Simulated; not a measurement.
# GdAg2: how the settings move a single-point run

How sensitive is a single-point run of GdAg2 to its settings? A reference run comes first, then one run with altered input.

Method: reference: DFT, PBEsol, PAW with the program's default frozen-core files, scalar-relativistic.

## 1. Starting point

Symmetry: I4/mmm, No. 139, tetragonal system. Conventional cell: a = 3.640 Å, b = 3.640 Å, c = 9.096 Å, α = 90.00°, β = 90.00°, γ = 90.00°. Gd (site symmetry 4/mmm) has 10 Ag at 2.97 to 3.02 Å as nearest neighbours. Around Ag (site symmetry 4mm) lie 5 Ag at 2.93 to 3.15 Å and 5 Gd at 2.97 to 3.02 Å.

Coordinates:

```cif
data_structure
_symmetry_space_group_name_H-M 'I4/mmm'
_symmetry_Int_Tables_number 139
_cell_length_a 3.6404
_cell_length_b 3.6404
_cell_length_c 9.0957
_cell_angle_alpha 90.000
_cell_angle_beta 90.000
_cell_angle_gamma 90.000
_cell_volume 120.54
loop_
_atom_site_label
_atom_site_type_symbol
_atom_site_symmetry_multiplicity
_atom_site_Wyckoff_symbol
_atom_site_fract_x
_atom_site_fract_y
_atom_site_fract_z
_atom_site_occupancy
Gd1 Gd 2 a 0.00000 0.00000 0.00000 1
Ag1 Ag 4 e 0.00000 0.00000 0.32700 1
```

## 2. Baseline

Input file input.yaml:

```yaml
crystal:
  lattice:
    - [-1.8201999883, 1.8201999883, 4.5478253514]
    - [1.8201999883, -1.8201999883, 4.5478253514]
    - [1.8201999883, 1.8201999883, -4.5478253514]
  atoms:
    - { symbol: Gd, position: [0.0, 0.0, 0.0], spin: 7.0 }
    - { symbol: Ag, position: [0.327, 0.327, 0.0] }
    - { symbol: Ag, position: [0.673, 0.673, 0.0] }
magnetization:
  spin_polarized: true
kpoints:
  mp_grid: { grid: [13, 13, 13] }
scf:
  occupations: { method: fermi_dirac, width: 0.05 }
hamiltonian:
  xc: pbesol
  pseudopotentials: { kind: paw }
output:
  forces: true
  stress: true
  eigenvalues: true
  populations: true
```

The run is started by

```bash
$ dft run input.yaml --threads 2 --pin off --max-ram 6144MiB --backend cpu --events-out ev --progress --plain --runs-dir out
```

From the output:

```text
[...]
Basis set: ecut = 420 eV, 1187 PW (Γ), FFT grids on a1+a3, a2+a3, a3, exchange–correlation on 50×50×72 points (8 copies of the dense FFT grid, shifted against one another)
[...]
Magnetic group: BNS 139.531 (UNI 1191), of the structure as read, at distance tolerance 3.9e-5 Å
k-points: 196 of 2197
[...]
SCF iter   1: F=—  HF=-24278.416730 eV  |F-HF|=—  |Δ(HF+E_count)|=         —  Δρ=9.50e-2 (↑9.50e-2 ↓9.33e-2)  dr2=3.14e1  dr2_m=5.15e-2  M=6.986 μB ∫|m|=7.019 μB  β_m=0.30  ethr=3.10e-3  ⟨swp⟩=5.4  Hψ=49909  notcnv=0
[...]
preconditioner: auto → Kerker (q_TF=auto, 2.695 Å⁻¹)  [metal: Δε(μ)=0.002 eV  Ē_g=8.810 eV  σ=0.050 eV  W_gap=0.01  n_scr=14 (ndim 8)  ℏωp=29.5 eV  f_vac=0.000  D(μ)=3.58/eV (n_scr^D=32)]
[...]
SCF iter   2: F=—  HF=-24273.999753 eV  |F-HF|=—  |Δ(HF+E_count)|=    4.42e0  Δρ=3.30e-2 (↑3.26e-2 ↓3.30e-2)  dr2=4.40e0  dr2_m=3.67e-2  M=6.955 μB ∫|m|=6.990 μB  β_m=0.37  ethr=3.10e-3  ⟨swp⟩=3.0  Hψ=32940  notcnv=0  defer=534
[...]
SCF iter  11: F=—  HF=-24273.310739 eV  |F-HF|=—  |Δ(HF+E_count)|=   1.88e-7  Δρ=3.34e-6 (↑3.09e-6 ↓3.34e-6)  dr2=2.45e-8  dr2_m=4.03e-10  M=7.116 μB ∫|m|=7.142 μB  β_m=1.00  ethr=1.26e-9  ⟨swp⟩=2.0  Hψ=22543  notcnv=0  defer=575
SCF iter  12: F=-24273.310739 eV  HF=-24273.310739 eV  |F-HF|=5.08e-9  |Δ(HF+E_count)|=   6.42e-9  Δρ=3.15e-6 (↑7.06e-7 ↓3.15e-6)  dr2=7.15e-9  dr2_m=1.26e-9  M=7.116 μB ∫|m|=7.142 μB  ethr=4.37e-11  ⟨swp⟩=9.1  Hψ=60210  notcnv=0
[...]
SCF converged after 12 iterations
Magnetization: 7.1164 μB (31.5582 up, 24.4418 down)
[...]
Free energy (F): -24273.310739 eV
[...]
E sigma→0 (E₀):  -24273.304695 eV
[...]
Fermi energy:    16.852985 eV
[...]
  P = ⅓ Tr σ = 4.0740 GPa (40.740 kbar)
[...]
```

It took 46 s on 2 threads of Arm Neoverse V1, shared host; peak memory 0.83 GiB.

## 3. Changing settings: xc revpbe

Changes to input.yaml since step 2:

```diff
@@ -16,3 +16,3 @@
 hamiltonian:
-  xc: pbesol
+  xc: revpbe
   pseudopotentials: { kind: paw }
```

The run is started by

```bash
$ dft run input.yaml --threads 2 --pin off --max-ram 6144MiB --backend cpu --events-out ev --progress --plain --runs-dir out
```

Standard output:

```text
basis.fft_grid_basis auto: the FFT boxes are laid along the combinations [[1, 0, 1], [0, 1, 1], [0, 0, 1]] of the cell's own vectors, 3.640, 3.640 and 5.226 Å long. The dense box has 25×25×36 points. Along the cell's own vectors, as sized, it would have 36×36×36, 2.07 times as many. Of the 16 symmetry operations that the crystal satisfies within crystal.symmetry.tolerance (time reversal apart; of a slab, those that keep its plane) the dense box along the cell's own vectors carries 16, and the one as laid loses 12 of those. basis.fft_grid_basis: typed keeps the cell's own vectors: state it where this run's energies or levels are differenced outside the engine with another run's, or held beside a run that keeps those vectors.
Gd: projections on atomic orbitals take those of the free atom [Kr 4d10] 4f7 5s2 5p6 5d1 6s2, of charge +0.00 (hamiltonian.pseudopotentials.projection_atoms); the dataset's partial waves leave at most 2.5e-4 of an orbital's norm unspanned inside its sphere
Engine: dft
Pseudopotentials: kind: paw
Pseudopotential: Gd, paw, valence charge 18, recommended cutoff 420 eV (normal)
Pseudopotential: Ag, paw, valence charge 19, recommended cutoff 420 eV (normal)
Functional definition: revPBE
  parameter kappa = 1.245
  parameter beta = 0.06672455060314922
  exchange = pbe_x(kappa = kappa, mu = beta*pi^2/3)
  correlation = pbe_c(beta = beta)
Crystal: 3 atoms, lattice volume = 60.270 Å³
Basis set: ecut = 420 eV, 1187 PW (Γ), FFT grids on a1+a3, a2+a3, a3, exchange–correlation on 50×50×72 points (8 copies of the dense FFT grid, shifted against one another)
Bands: 38, of which v1, the nominal top of the filled ones, is band 28 counted from 1 (27 counted from 0)
Symmetry: 16 space group operations
Space group: I4/mmm (ITA 139), of the structure as read, at distance tolerance 3.9e-5 Å
Magnetic group: BNS 139.531 (UNI 1191), of the structure as read, at distance tolerance 3.9e-5 Å
k-points: 196 of 2197
Non-local potential: Gd, projectors of the file, l = 0: 3, l = 1: 2, l = 2: 2, l = 3: 3
Non-local potential: Ag, projectors of the file, l = 0: 3, l = 1: 2, l = 2: 2, l = 3: 1
PAW form: soft (Blöchl's): semilocal exchange-correlation on the pseudo side does not see the compensation charge
PAW frozen core: Gd, regenerated for the run's functional, and the local potential with it (the file was generated under x = pbe(κ = 0.804, μ = 0.2195149727645171), c = pbe(β = 0.06672455060314922))
PAW frozen core: Ag, regenerated for the run's functional, and the local potential with it (the file was generated under x = pbe(κ = 0.804, μ = 0.2195149727645171), c = pbe(β = 0.06672455060314922))
PAW one-centre angular grid: Gd, 590 points (default); XC on 64 Gauss nodes
PAW one-centre angular grid: Ag, 590 points (default); XC on 64 Gauss nodes
Initial density: superposition of atomic densities (chi_scale 0.1, normalization cell, long waves kept (reshape's long-wave potential 0.00 eV rms))
Starting moments: Σ|m| = 7 μB on 1 of 3 sites
Initial wavefunctions: pseudopotential atomic-orbital guess
Functional: x = revpbe(κ = 1.245, μ = 0.2195149727645171), c = pbe(β = 0.06672455060314922)
SCF iter   1: F=—  HF=-24537.414065 eV  |F-HF|=—  |Δ(HF+E_count)|=         —  Δρ=8.69e-2 (↑8.69e-2 ↓8.44e-2)  dr2=2.63e1  dr2_m=5.42e-2  M=6.988 μB ∫|m|=7.034 μB  β_m=0.30  ethr=3.10e-3  ⟨swp⟩=5.4  Hψ=49979  notcnv=0
Mixer restart at iter 1: flushing history
preconditioner: auto → Kerker (q_TF=auto, 2.695 Å⁻¹)  [metal: Δε(μ)=0.005 eV  Ē_g=8.900 eV  σ=0.050 eV  W_gap=0.02  n_scr=14 (ndim 8)  ℏωp=29.5 eV  f_vac=0.000  D(μ)=3.96/eV (n_scr^D=32)]
spin=Collinear: Kerker preconditioning applied to the charge; magnetization (m = ρ↑ − ρ↓) channel mixes plain (no charge-response kernel on spin).
SCF iter   2: F=—  HF=-24533.715533 eV  |F-HF|=—  |Δ(HF+E_count)|=    3.70e0  Δρ=3.17e-2 (↑3.14e-2 ↓3.17e-2)  dr2=4.15e0  dr2_m=3.72e-2  M=6.962 μB ∫|m|=7.002 μB  β_m=0.38  ethr=3.10e-3  ⟨swp⟩=3.0  Hψ=32782  notcnv=0  defer=530
SCF iter   3: F=—  HF=-24532.999431 eV  |F-HF|=—  |Δ(HF+E_count)|=   7.16e-1  Δρ=1.43e-2 (↑1.18e-2 ↓1.43e-2)  dr2=5.22e-1  dr2_m=2.48e-2  M=6.965 μB ∫|m|=6.999 μB  β_m=0.65  ethr=3.10e-3  ⟨swp⟩=2.1  Hψ=26333  notcnv=0  defer=573
SCF iter   4: F=—  HF=-24533.016160 eV  |F-HF|=—  |Δ(HF+E_count)|=   1.67e-2  Δρ=1.07e-2 (↑5.38e-3 ↓1.07e-2)  dr2=1.50e-1  dr2_m=6.45e-3  M=7.031 μB ∫|m|=7.055 μB  β_m=0.63  ethr=9.31e-4  ⟨swp⟩=3.1  Hψ=27115  notcnv=0  defer=580
SCF iter   5: F=—  HF=-24533.076127 eV  |F-HF|=—  |Δ(HF+E_count)|=   6.00e-2  Δρ=6.65e-3 (↑3.42e-3 ↓6.65e-3)  dr2=7.55e-2  dr2_m=5.46e-3  M=7.062 μB ∫|m|=7.087 μB  β_m=0.81  ethr=2.68e-4  ⟨swp⟩=2.8  Hψ=29023  notcnv=0  defer=592
SCF iter   6: F=—  HF=-24533.093345 eV  |F-HF|=—  |Δ(HF+E_count)|=   1.72e-2  Δρ=4.09e-3 (↑4.09e-3 ↓4.04e-3)  dr2=4.69e-2  dr2_m=3.87e-5  M=7.133 μB ∫|m|=7.160 μB  β_m=0.88  ethr=1.35e-4  ⟨swp⟩=3.0  Hψ=28957  notcnv=0  defer=592
SCF iter   7: F=—  HF=-24533.085101 eV  |F-HF|=—  |Δ(HF+E_count)|=   8.24e-3  Δρ=1.18e-3 (↑1.18e-3 ↓1.11e-3)  dr2=3.24e-3  dr2_m=4.16e-6  M=7.126 μB ∫|m|=7.153 μB  β_m=0.94  ethr=8.37e-5  ⟨swp⟩=2.6  Hψ=24898  notcnv=0  defer=573
SCF iter   8: F=—  HF=-24533.084731 eV  |F-HF|=—  |Δ(HF+E_count)|=   3.70e-4  Δρ=1.21e-4 (↑1.21e-4 ↓1.13e-4)  dr2=4.08e-5  dr2_m=3.59e-7  M=7.120 μB ∫|m|=7.148 μB  β_m=0.97  ethr=5.79e-6  ⟨swp⟩=2.1  Hψ=23585  notcnv=0  defer=573
SCF iter   9: F=—  HF=-24533.084736 eV  |F-HF|=—  |Δ(HF+E_count)|=   5.39e-6  Δρ=4.31e-5 (↑4.31e-5 ↓4.22e-5)  dr2=9.13e-6  dr2_m=9.77e-9  M=7.119 μB ∫|m|=7.147 μB  β_m=0.98  ethr=7.28e-8  ⟨swp⟩=2.3  Hψ=23957  notcnv=0  defer=573
SCF iter  10: F=—  HF=-24533.084735 eV  |F-HF|=—  |Δ(HF+E_count)|=   1.57e-6  Δρ=1.25e-5 (↑1.22e-5 ↓1.25e-5)  dr2=6.33e-7  dr2_m=9.12e-10  M=7.119 μB ∫|m|=7.147 μB  β_m=0.99  ethr=1.63e-8  ⟨swp⟩=2.0  Hψ=17662  notcnv=0  defer=573
SCF iter  11: F=—  HF=-24533.084735 eV  |F-HF|=—  |Δ(HF+E_count)|=   1.38e-7  Δρ=4.31e-6 (↑1.43e-6 ↓4.31e-6)  dr2=1.46e-8  dr2_m=2.60e-9  M=7.119 μB ∫|m|=7.147 μB  β_m=1.00  ethr=1.13e-9  ⟨swp⟩=2.1  Hψ=23084  notcnv=0  defer=573
SCF iter  12: F=-24533.084735 eV  HF=-24533.084735 eV  |F-HF|=4.40e-10  |Δ(HF+E_count)|=   3.15e-8  Δρ=7.78e-7 (↑5.25e-7 ↓7.78e-7)  dr2=1.21e-9  dr2_m=4.58e-11  M=7.119 μB ∫|m|=7.147 μB  ethr=2.60e-11  ⟨swp⟩=8.9  Hψ=61054  notcnv=0
SCF 1 converged in 12 iterations: F = -24533.084735 eV  dr2 = 1.21e-9
SCF converged after 12 iterations
Magnetization: 7.1192 μB (31.5596 up, 24.4404 down)
Absolute magnetization: 7.1488 μB (∫|ρ↑−ρ↓|, with the PAW one-centre terms)
Spin contamination: 0.0171 ħ² per cell (⟨S²⟩ above its minimum at these occupations)
Per-site moments (μB) at R_I (Å): [(6.9718620009370476, 1.226889584173935), (-0.0005513222915925512, 1.2088643889741455), (-0.0005513222915925561, 1.2088643889741455)]
Free energy (F): -24533.084735 eV
Harris-Foulkes:  -24533.084735 eV  (|F-HF|=4.40e-10)
Internal energy: -24533.072480 eV  (E = F + TS)
E sigma→0 (E₀):  -24533.078607 eV
Entropy (-TS):   -0.012255 eV (-4.085 meV/atom)
Fermi energy:    17.151152 eV
--- Per-component energies (eV) ---
  E_band       = -446.757716
  E_kinetic    = 1462.508290
  E_local      = -6456.034941  (includes V_loc(G=0)·N_el)
  E_nonlocal   = 442.811454
  E_hartree    = 2876.655390
  E_xc         = -607.271902
  E_vxc        = -727.446850  (∫ρ·V_xc dr)
  E_paw        = -14269.401923  (= ΣΔE_a)
  E_vpaw       = -921.905801  (= ΣTr[D̂ρ^β])
  E_aug_tail   = 0.000649  (compensation charges beyond the density's cutoff)
  E_ewald      = -7982.085014
  E_core_change = -0.254483  (= ΣΔE_core)
  E_smearing   = -0.012255  (= −TS)
  E_closure    = -0.000000  (closes the sum)
  Σ components = -24533.084735   (vs F -24533.084735, Δ=0.00e0)
--- Forces (eV/Å), atoms counted from 1 ---
  atom   1  Gd    -0.00000000     0.00000000     0.00000000
  atom   2  Ag     0.00000000     0.00000000     0.03351622
  atom   3  Ag     0.00000000    -0.00000000    -0.03351622
  max |Σ_I F_I| component: 1.04e-17 eV/Å
--- Stress (GPa, compression-positive) ---
       11.488211       0.000000       0.000000
        0.000000      11.488211      -0.000000
        0.000000       0.000000      12.852646
  P = ⅓ Tr σ = 11.9430 GPa (119.430 kbar)
--- Band table (eV; the first three rows and the last of 392) ---
  k-point 0 ↑: bands = ["-75.5089", "-75.4990", "-39.0034", "-38.9747", "-38.9747", "-38.9658", "-38.9285", "-38.9285", "-28.0568", "-5.5598", "-5.3531", "-5.3531", "10.0317", "11.0927", "11.6148", "11.8188", "11.9215", "12.0934", "12.0934", "12.1194", "12.1194", "12.1896", "12.3240", "12.4719", "12.5074", "12.5074", "12.5745", "12.7793", "12.7793", "13.2241", "15.7665", "17.4731", "18.7421", "18.7421", "19.8339", "21.4300", "25.4409", "26.9230"]
  k-point 1 ↑: bands = ["-75.5087", "-75.4993", "-39.0035", "-38.9772", "-38.9752", "-38.9611", "-38.9310", "-38.9284", "-28.0546", "-5.5551", "-5.3743", "-5.3719", "10.2119", "11.1388", "11.5765", "11.8028", "11.8487", "12.0167", "12.0447", "12.1082", "12.1429", "12.2380", "12.3992", "12.5110", "12.5341", "12.5456", "12.5806", "12.7417", "12.8054", "13.1507", "15.9225", "17.5723", "18.3633", "18.5692", "20.5105", "21.1437", "25.4163", "25.9769"]
  k-point 2 ↑: bands = ["-75.5079", "-75.5000", "-39.0036", "-38.9796", "-38.9768", "-38.9524", "-38.9382", "-38.9281", "-28.0484", "-5.5427", "-5.4305", "-5.4234", "10.6730", "11.2728", "11.4215", "11.6772", "11.8945", "11.9975", "11.9991", "12.0867", "12.1834", "12.2983", "12.4269", "12.5144", "12.5796", "12.5916", "12.6627", "12.6687", "12.8583", "13.0539", "16.3200", "17.8875", "18.0048", "18.0911", "20.3097", "21.4959", "24.7825", "25.3939"]
  k-point 195 ↓: bands = ["-75.5112", "-75.5031", "-38.9948", "-38.9905", "-38.9777", "-38.9755", "-38.9304", "-38.9302", "-24.9467", "-3.3834", "-3.1074", "-3.0774", "10.9590", "10.9993", "11.6341", "11.6713", "11.7700", "11.8091", "12.4611", "12.5306", "12.6484", "12.9054", "13.0669", "13.6728", "17.6658", "17.6711", "17.6875", "17.6957", "17.7532", "17.7562", "17.8381", "18.3286", "20.7232", "21.2570", "21.4426", "21.7105", "22.4358", "23.4673"]
--- Löwdin populations: 3 sites ---
  site symbol       q [e]    m [muB]
     0     Gd     18.3655     7.1362
     1     Ag     18.6627    -0.0129
     2     Ag     18.6627    -0.0129
  spilling = 0.005520 (of n_electrons = 56.000000)
```

Wall time 43 s (2 threads of Arm Neoverse V1, shared host); peak memory 0.83 GiB.

A change of functional puts the total energy on another scale; the pressure goes from 4.1 to 11.9 GPa and the largest force goes from 0.01 to 0.03 eV/Å. At this fixed cell a higher pressure means that this functional prefers a larger volume than the reference.

## 4. Side by side

```
         run     ending   energy change  pressure (GPa)  abs. moment (μB)  force (eV/Å)  cycles  time
   reference  converged               -             4.1              7.14          0.01      12  46 s
1: xc revpbe  converged  not comparable            11.9              7.15          0.03      12  43 s
```

Residual by cycle in the longest SCF loop of each run; runs are numbered as in the table. The quantity is the density residual dr2, in eV.

```
cycle  reference    run 1
    1       31.4     26.3
    2        4.4     4.15
    3       0.55    0.522
    4      0.171     0.15
    5     0.0886   0.0755
    6     0.0423   0.0469
    7    0.00267  0.00324
    8     7.1e-5   4.1e-5
    9     2.8e-5   9.1e-6
   10     7.1e-7   6.3e-7
   11     2.5e-8   1.5e-8
   12     7.2e-9   1.2e-9
```

What this shows: Total energies don't compare across a change of functional; the pressure goes from 4.1 to 11.9 GPa and the largest force goes from 0.01 to 0.03 eV/Å. At this fixed cell a higher pressure means that this functional prefers a larger volume than the reference.
